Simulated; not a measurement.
## CdS₂ (Pa-3) at 2 levels of theory

One geometry, relaxed with PBE; plane waves with PAW potentials, scalar-relativistic. No spin polarisation. Gaps are the least over mesh and band path; pressure is positive in compression.

```cif
data_structure
_symmetry_space_group_name_H-M 'Pa-3'
_symmetry_Int_Tables_number 205
_cell_length_a 6.4027
_cell_length_b 6.4027
_cell_length_c 6.4027
_cell_angle_alpha 90.000
_cell_angle_beta 90.000
_cell_angle_gamma 90.000
_cell_volume 262.47
loop_
_atom_site_label
_atom_site_type_symbol
_atom_site_symmetry_multiplicity
_atom_site_Wyckoff_symbol
_atom_site_fract_x
_atom_site_fract_y
_atom_site_fract_z
_atom_site_occupancy
Cd1 Cd 4 a 0.50000 0.50000 0.00000 1
S1 S 8 c 0.09445 0.90555 0.40555 1
```

```
level  cutoff (eV)  k mesh  gap (eV)  pressure (GPa)
  PBE          420   4×4×4      1.14             0.0
```

**Question.** What comes out on the same cell with r2SCAN?

**Answer.**
```
 level  cutoff (eV)  k mesh  gap (eV)  pressure (GPa)
r2SCAN          500   4×4×4      1.55            -1.8
```

It was relaxed from a Materials Project cell.

Wall times with 12 atoms in the input, where recorded: PBE cell relaxation, 2.1 min; PBE single point, 2.2 min; r2SCAN single point, 3.1 min. They ran on one thread of Intel Xeon at 2.7 GHz. The times give a sense of scale, and aren't a controlled comparison. The hosts were shared, so the times are rough. The program was a development build.
